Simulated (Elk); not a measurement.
# Sn: a sweep of one setting

```xyz
1
Lattice="0.0000 2.3917 2.3917 2.3917 0.0000 2.3917 2.3917 2.3917 0.0000" Properties=species:S:1:pos:R:3 pbc="T T T"
Sn    0.0000    0.0000    0.0000
```

Structure from Materials Project entry mp-1022725 (possibly hypothetical), not relaxed further.

No spin–orbit coupling, which matters for the heavy atoms here.

Sphere radii of the base run: Sn 2.60 bohr.

Method: DFT, PBE, all-electron APW+lo, Dirac cores, scalar-relativistic bands in Elk 11.2.3 with local patches.

Sampling and basis: a Γ-centred 12×12×12 k mesh, Fermi–Dirac smearing of 0.0544 eV, R·Kmax = 8 on the mean sphere radius, lmax = 10, no spin polarisation; no run of a second program bears this one out, and levels, gaps and moments can depend on Elk's basis and start. One setting is then changed at a time.

The energy still moves near the base value, so the base itself isn't converged in absolute energy; differences converge sooner.

```csv
rgkmax,free energy less the base's (meV/atom),Sn 1s below the Fermi level (eV),charge in the sphere of Sn (e),loops,basis size at Γ
8.0 (base),0.0,28991.55,48.037,16,106
7,?,28991.50,48.032,16,76
7.5,?,28991.53,48.035,16,82
```

What belongs in the row "7", column "free energy less the base's (meV/atom)"?

199.

Give the missing entry: row "7.5", column "free energy less the base's (meV/atom)".

70.1.

Time and hardware: 3 timed runs behind this took 11 to 42 s of wall time each, on one thread of Arm Neoverse N1 (where recorded). Launch command of the longest: `OMP_NUM_THREADS=1 elk`. Some hosts were shared with other jobs.
